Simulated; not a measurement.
Runs of the program on CdAg. Symmetry: Pm-3m, No. 221, cubic system. The conventional cell has a = 3.330 Å, b = 3.330 Å, c = 3.330 Å, α = 90.00°, β = 90.00°, γ = 90.00°. Around Cd (site symmetry m-3m) lie 8 Ag at 2.88 Å. Around Ag (site symmetry m-3m) lie 8 Cd at 2.88 Å.

| level | gap on the mesh (eV) | pressure (GPa) | relaxed volume (Å³/atom) |
| --- | --- | --- | --- |
| r2SCAN+D3(BJ) | none | 0.0 | 18.30 |
| r2SCAN | none | 0.0 | (b) |
| r2SCAN+D3(BJ)-ATM | none | 0.0 | (a) |
| r2SCAN+rVV10 | none | 0.0 | 18.37 |
| r2SCAN+D4 | none | 0.0 | 18.48 |

Alike in all rows: task relaxation of cell and atoms; potentials or basis built-in PAW; no spin polarisation; cell relaxed; k mesh 8 × 8 × 8; cutoff (eV) 500; smearing fermi-dirac 0.05 eV.

Fill in the values left out.

(a) 18.49; (b) 18.76.

Caveats: the plane-wave basis is chosen anew once the cell has moved, so the energies of steps on either side of that aren't comparable; the PAW data sets come from PBE, with cores solved anew for the run's functional, which leaves a small shift of forces and pressure; pairwise dispersion overbinds metals, which lowers pressure and volume (some runs); the dispersion damping was fitted for another functional or another form of the correction (some runs).

A k mesh can miss the band edges, and the runs leave out spin-orbit coupling on Ag, Cd.

A gap of «none» marks a metal or a gap under the smearing width.

Timing: 5 timed runs behind this (inputs of 2 atoms) took 8.1 to 11 s of wall time each (median 8.3 s), on 2 threads of Arm Neoverse V2. For example: r2SCAN+D4 cell relaxation, 8.2 s; r2SCAN cell relaxation, 8.3 s; r2SCAN+D3(BJ) cell relaxation, 8.5 s. The times give a sense of scale, and aren't a controlled comparison. The hosts were shared with other jobs. The program was a development build.
